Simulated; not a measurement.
## Y2WO6: Electric field gradients

The cell is a Materials Project structure (computed, not necessarily an observed phase), taken as it stands.

Space group P2/c (No. 13); a = 7.6311, b = 5.3452, c = 11.3706 Å, β = 104.51°.

```
site  Wyckoff  site symmetry       x       y       z
  Y1       4g              1  0.2033  0.1867  0.5779
  Y2       2e              2  0.0000  0.2611  0.2500
  Y4       2f              2  0.5000  0.3175  0.2500
   W       4g              1  0.2780  0.7459  0.3863
 O13       4g              1  0.6341  0.8464  0.9521
 O14       4g              1  0.1501  0.4743  0.4299
 O16       4g              1  0.7109  0.0154  0.2283
 O19       4g              1  0.5096  0.6426  0.3870
 O23       4g              1  0.7867  0.4614  0.7717
 O24       4g              1  0.0627  0.0403  0.8963
```

One atom of each set is listed.

Computed with an electronic-structure code: DFT, PBE, plane waves and PAW, scalar-relativistic, 420 eV cutoff, Γ-centred 3×4×2 k-points, Fermi–Dirac smearing 0.02 eV.

C_Q = eQV_zz/h, which is 24.18 MHz for Q = 1 b and V_zz = 10²¹ V/m²; η = (V_xx − V_yy)/V_zz.

17O: I = 5/2, Q = -25.58 mb. Nuclear quadrupole moments: year-2017 set (Pyykkö).

(1) Give the quadrupolar parameters of the distinct sites.

Results:

(1) 

```json
{"site": "Y1", "atoms": "4", "first shell": "7 O at 2.24–2.40 Å", "V_zz (10²¹ V/m²)": "3.17", "η": "0.89", "C_Q (MHz)": "–"}
{"site": "Y2", "atoms": "2", "first shell": "8 O at 2.26–2.53 Å", "V_zz (10²¹ V/m²)": "6.46", "η": "0.67", "C_Q (MHz)": "–"}
{"site": "Y4", "atoms": "2", "first shell": "8 O at 2.32–2.44 Å", "V_zz (10²¹ V/m²)": "-3.61", "η": "0.73", "C_Q (MHz)": "–"}
{"site": "W", "atoms": "4", "first shell": "6 O at 1.85–2.06 Å", "V_zz (10²¹ V/m²)": "-26.1", "η": "0.33", "C_Q (MHz)": "–"}
{"site": "O13", "atoms": "4", "first shell": "1 W at 1.87 Å, 2 Y at 2.28–2.43 Å", "V_zz (10²¹ V/m²)": "-3.00", "η": "0.31", "C_Q (MHz)": "1.86"}
{"site": "O14", "atoms": "4", "first shell": "1 W at 1.88 Å, 2 Y at 2.24–2.37 Å; also 1 Y at 3.23 Å", "V_zz (10²¹ V/m²)": "3.47", "η": "0.86", "C_Q (MHz)": "-2.15"}
{"site": "O16", "atoms": "4", "first shell": "1 W at 1.96 Å, 3 Y at 2.34–2.53 Å", "V_zz (10²¹ V/m²)": "3.79", "η": "0.76", "C_Q (MHz)": "-2.34"}
{"site": "O19", "atoms": "4", "first shell": "1 W at 1.85 Å, 2 Y at 2.31–2.32 Å", "V_zz (10²¹ V/m²)": "-2.48", "η": "0.54", "C_Q (MHz)": "1.53"}
{"site": "O23", "atoms": "4", "first shell": "1 W at 2.06 Å, 3 Y at 2.24–2.44 Å", "V_zz (10²¹ V/m²)": "-3.55", "η": "0.62", "C_Q (MHz)": "2.19"}
{"site": "O24", "atoms": "4", "first shell": "1 W at 2.03 Å, 3 Y at 2.26–2.40 Å", "V_zz (10²¹ V/m²)": "-3.66", "η": "0.71", "C_Q (MHz)": "2.26"}
```

Y, W have no stable isotope with a ground-state quadrupole moment in the table, so no C_Q is given.

Without spin–orbit coupling the gradients at and beside W can be off by some per cent, at some sites by more.

Run time: the run behind this (36 atoms in its input) took 2.1 min of wall time on one thread of Arm Neoverse V2. Command: `dft run input.yaml --threads 1 --pin off --max-ram 3072MiB --backend cpu --events-out ev --progress --plain --runs-dir out`. The host was shared, so the time is rough. The program was a development build.
